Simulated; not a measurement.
**ZnPt: computed DOS**

```yaml
crystal:
  lattice:
    - [2.86400, 0.00000, 0.00000]
    - [0.00000, 2.86400, 0.00000]
    - [0.00000, 0.00000, 3.51000]
  atoms:
    - { symbol: Zn, position: [0.50000, 0.50000, 0.50000] }
    - { symbol: Pt, position: [0.00000, 0.00000, 0.00000] }
```

The cell is COD entry 1522602, as deposited and not checked against the literature; nothing was relaxed.

Spin–orbit coupling is left out, though it moves levels of the heavy atoms by tenths of an eV or more.

The calculation used an electronic-structure code, DFT, PBE, all-electron LAPW, scalar-relativistic.

Numerical set-up: a Γ-centred 11×11×9 k mesh, Fermi–Dirac smearing of 0.05 eV, basis error target 0.25 meV/atom, no spin polarisation.

States per eV and cell, averaged over 0.4 eV, from -10.2 to 6.8 eV, with energies (bin centres) from the Fermi level; empty bins are left out. The partial columns, the largest 4 alone, are projections on Löwdin-orthogonalised atomic shells (those that the program's projection atoms carry: the occupied ones and, for some elements, an empty d or f shell; other empty shells have no column), summed over atoms of an element. Weights on diffuse s and p shells depend on that basis and aren't pure angular character.

| E (eV) | total | Zn 3d | Pt 5d | Zn 4s | Pt 6s |
| --- | --- | --- | --- | --- | --- |
| -10.1 | 0.05 | 0.00 | 0.00 | 0.02 | 0.02 |
| -9.7 | 0.11 | 0.00 | 0.00 | 0.05 | 0.06 |
| -9.3 | 0.16 | 0.00 | 0.00 | 0.07 | 0.08 |
| -8.9 | 0.22 | 0.01 | 0.00 | 0.09 | 0.11 |
| -8.5 | 0.30 | 0.02 | 0.01 | 0.12 | 0.14 |
| -8.1 | 0.46 | 0.10 | 0.03 | 0.15 | 0.18 |
| -7.7 | 2.56 | 1.65 | 0.27 | 0.27 | 0.36 |
| -7.3 | 8.81 | 7.62 | 0.78 | 0.20 | 0.19 |
| -6.9 | 11.07 | 10.47 | 0.42 | 0.11 | 0.04 |
| -6.5 | 3.23 | 2.81 | 0.13 | 0.16 | 0.11 |
| -6.1 | 0.84 | 0.31 | 0.19 | 0.21 | 0.12 |
| -5.7 | 0.98 | 0.28 | 0.33 | 0.23 | 0.12 |
| -5.3 | 1.27 | 0.31 | 0.62 | 0.21 | 0.10 |
| -4.9 | 0.87 | 0.14 | 0.56 | 0.07 | 0.09 |
| -4.5 | 2.32 | 0.22 | 1.75 | 0.09 | 0.20 |
| -4.1 | 2.46 | 0.19 | 1.98 | 0.06 | 0.14 |
| -3.7 | 2.71 | 0.18 | 2.28 | 0.05 | 0.09 |
| -3.3 | 2.39 | 0.13 | 2.01 | 0.08 | 0.06 |
| -2.9 | 2.12 | 0.09 | 1.82 | 0.04 | 0.04 |
| -2.5 | 1.65 | 0.07 | 1.44 | 0.03 | 0.04 |
| -2.1 | 3.32 | 0.12 | 3.00 | 0.06 | 0.09 |
| -1.7 | 3.57 | 0.12 | 3.17 | 0.08 | 0.11 |
| -1.3 | 1.64 | 0.04 | 1.31 | 0.08 | 0.11 |
| -0.9 | 0.84 | 0.02 | 0.56 | 0.08 | 0.09 |
| -0.5 | 0.60 | 0.01 | 0.31 | 0.07 | 0.08 |
| -0.1 | 0.50 | 0.01 | 0.23 | 0.07 | 0.07 |
| 0.3 | 0.38 | 0.01 | 0.13 | 0.06 | 0.07 |
| 0.7 | 0.39 | 0.01 | 0.12 | 0.06 | 0.07 |
| 1.1 | 0.59 | 0.01 | 0.21 | 0.06 | 0.12 |
| 1.5 | 0.80 | 0.01 | 0.27 | 0.09 | 0.18 |
| 1.9 | 0.63 | 0.00 | 0.16 | 0.09 | 0.13 |
| 2.3 | 0.57 | 0.00 | 0.11 | 0.10 | 0.10 |
| 2.7 | 0.51 | 0.00 | 0.08 | 0.12 | 0.08 |
| 3.1 | 0.45 | 0.00 | 0.05 | 0.11 | 0.07 |
| 3.5 | 0.50 | 0.00 | 0.06 | 0.12 | 0.12 |
| 3.9 | 0.59 | 0.00 | 0.07 | 0.15 | 0.14 |
| 4.3 | 0.61 | 0.00 | 0.06 | 0.16 | 0.10 |
| 4.7 | 0.72 | 0.00 | 0.06 | 0.20 | 0.09 |
| 5.1 | 0.77 | 0.00 | 0.05 | 0.18 | 0.11 |
| 5.5 | 0.80 | 0.00 | 0.05 | 0.16 | 0.11 |
| 5.9 | 0.75 | 0.00 | 0.04 | 0.11 | 0.10 |
| 6.3 | 0.63 | 0.00 | 0.03 | 0.08 | 0.06 |
| 6.7 | 0.64 | 0.00 | 0.02 | 0.06 | 0.05 |

Task: Which of the resolved shells contributes most within 0.3 eV of the Fermi level?

Result: Pt 5d, with 43 % of all states there; Pt 6s follows with 16 %.

Task: Where is the centre of the filled Zn 3d states between -14 eV and the top of the filled states?

Result: -6.80 eV from the Fermi level.

Time and hardware: the run behind this (2 atoms in its input) took 74 s of wall time on one thread (processor not recorded). Command: `dft run input.yaml --threads 1 --pin off --max-ram 2048MiB --backend cpu --events-out ev --progress --plain --runs-dir out`. The program was a development build.
